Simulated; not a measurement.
**Te4Mo3: further runs on the relaxed cell**

One table from this session's results is given with a row withheld; the runs are named, their logs left out.

Computed with an electronic-structure code (DFT PBE, scalar-relativistic, plane waves, PAW, unless a step's input says otherwise).

## The structure to begin with

Symmetry: R-3, No. 148, trigonal system. The conventional cell has a = 10.339 Å, b = 10.339 Å, c = 11.971 Å, α = 90.00°, β = 90.00°, γ = 120.00°. Around Te (site symmetry 3) lie 3 Mo at 2.75 Å. Te (site symmetry 1) is surrounded by 4 Mo at 2.75 to 2.89 Å. Mo (site symmetry 1) has 4 Mo at 2.69 to 2.77 Å and 5 Te at 2.75 to 2.89 Å as nearest neighbours.

Coordinates:

```
Te Mo
1.0
     5.16954    2.98463    3.99019
    -5.16954    2.98463    3.99019
     0.00000   -5.96927    3.99019
Te Mo
8 6
Direct
  0.28502 0.28502 0.28502
  0.71498 0.71498 0.71498
  0.88259 0.61762 0.24073
  0.24073 0.88259 0.61762
  0.61762 0.24073 0.88259
  0.11741 0.38238 0.75927
  0.75927 0.11741 0.38238
  0.38238 0.75927 0.11741
  0.95315 0.25263 0.08087
  0.08087 0.95315 0.25263
  0.25263 0.08087 0.95315
  0.04685 0.74737 0.91913
  0.91913 0.04685 0.74737
  0.74737 0.91913 0.04685
```

It is the result of an earlier relaxation at this level (volume 26.39 Å³/atom; gap on the mesh: none (metal)).

The first run:

Input file input.yaml:

```yaml
crystal:
  lattice:
    - [5.1695378848, 2.9846340893, 3.9901947303]
    - [-5.1695378848, 2.9846340893, 3.9901947303]
    - [0.0, -5.9692681788, 3.9901947302]
  atoms:
    - { symbol: Te, position: [0.2850175914, 0.2850175914, 0.2850175914] }
    - { symbol: Te, position: [0.7149824086, 0.7149824086, 0.7149824086] }
    - { symbol: Te, position: [0.882592481, 0.6176156335, 0.2407344492] }
    - { symbol: Te, position: [0.2407344492, 0.882592481, 0.6176156335] }
    - { symbol: Te, position: [0.6176156335, 0.2407344492, 0.882592481] }
    - { symbol: Te, position: [0.117407519, 0.3823843665, 0.7592655508] }
    - { symbol: Te, position: [0.7592655508, 0.117407519, 0.3823843665] }
    - { symbol: Te, position: [0.3823843665, 0.7592655508, 0.117407519] }
    - { symbol: Mo, position: [0.9531534246, 0.2526285674, 0.080868403] }
    - { symbol: Mo, position: [0.080868403, 0.9531534246, 0.2526285674] }
    - { symbol: Mo, position: [0.2526285674, 0.080868403, 0.9531534246] }
    - { symbol: Mo, position: [0.0468465754, 0.7473714326, 0.919131597] }
    - { symbol: Mo, position: [0.919131597, 0.0468465754, 0.7473714326] }
    - { symbol: Mo, position: [0.7473714326, 0.919131597, 0.0468465754] }
basis:
  ecutwfc: 420
kpoints:
  mp_grid: { grid: [6, 6, 6] }
hamiltonian:
  xc: pbesol
scf:
  occupations: { method: gaussian, width: 0.1 }
output:
  forces: true
  stress: true
  eigenvalues: true
relax:
  adjacent_minimum: "off"
  f_tol: 0.005
  max_steps: 50
  cell: { stress_tol: 0.05 }
```

Launch:

```sh
$ dft run input.yaml --threads 8 --pin off --max-ram 22528MiB --backend cpu --events-out ev --progress --plain --runs-dir out
```

Among the steps run: The cell under PBEsol; The cell under PBE+D3(BJ); Relaxing with LDA; The cell under r2SCAN.

One table of the session follows, with a row left open; its other results are not shown here.

It belongs to the step «One structure, several functionals». 

| functional | a (Å) | b (Å) | c (Å) | volume (Å³/atom) |
| --- | --- | --- | --- | --- |
| PBE | 7.180 | 7.180 | 7.180 | 26.39 |
| PBEsol | 7.024 | 7.024 | 7.024 | 24.71 |
| PBE+D3(BJ) | 6.989 | 6.989 | 6.989 | 24.32 |
| LDA | 6.969 | 6.969 | 6.969 | 24.12 |
| r2SCAN | ? | ? | ? | ? |

Estimate the missing values for r2SCAN.

The run gave: a (Å): 7.185; b (Å): 7.185; c (Å): 7.185; volume (Å³/atom): 26.42. In the column «a (Å)» it is the highest.

Wall-clock times with 14 atoms in the input, where recorded: PBE cell relaxation, 76 s; PBEsol cell relaxation, 2.2 min; LDA cell relaxation, 2.4 min; PBE+D3(BJ) cell relaxation, 2.5 min; r2SCAN cell relaxation, 4.1 min. They ran on 8 threads of Arm Neoverse V1. The times give a sense of scale, and aren't a controlled comparison. The hosts were shared, so the times are rough. The program was a development build.
